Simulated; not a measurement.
# GdSi2Rh3 with hamiltonian.hubbard, scf.max_iter changed

Computed with a plane-wave PAW code (scalar-relativistic, PAW set soft_2): PBE, collinear spin, 420 eV cutoff, k-mesh 6×6×8. These are the settings of the reference run.

Cell:

```cif
data_structure
_symmetry_space_group_name_H-M 'P 1'
_symmetry_Int_Tables_number 1
_cell_length_a 5.5325
_cell_length_b 5.5325
_cell_length_c 3.6842
_cell_angle_alpha 90.000
_cell_angle_beta 90.000
_cell_angle_gamma 120.000
_cell_volume 97.66
loop_
_atom_site_label
_atom_site_type_symbol
_atom_site_fract_x
_atom_site_fract_y
_atom_site_fract_z
_atom_site_occupancy
Gd1 Gd 0.00000 0.00000 0.00000 1
Rh1 Rh 0.50000 0.00000 0.50000 1
Rh2 Rh 0.00000 0.50000 0.50000 1
Rh3 Rh 0.50000 0.50000 0.50000 1
Si1 Si 0.66667 0.33333 0.00000 1
Si2 Si 0.33333 0.66667 0.00000 1
```

The reference run of this cell is solved again as a single point with these keys changed:

| key | reference run | changed run |
| --- | --- | --- |
| hamiltonian.hubbard | not typed | {sites: [{species: Si, l: g, u_eff: 4.0}]} |
| scf.max_iter | not typed | 80 |

Task: Does this change matter?

Result: It is refused before the calculation starts. Message: Error: YAML parse error: error: line 19 column 12: hamiltonian.hubbard: unknown variant `g`, expected one of `s`, `p`, `d`, `f`
  --> <input>:19:12
   |
17 | hamiltonian:
18 |   xc: pbe
19 |   hubbard: { sites: [{ species: Si, l: g, u_eff: 4.0 }] }
   |            ^ hamiltonian.hubbard: unknown variant `g`, expected one of `s`, `p`, `d`, `f`
20 | scf:
21 |   occupations: { method: gaussian, width:
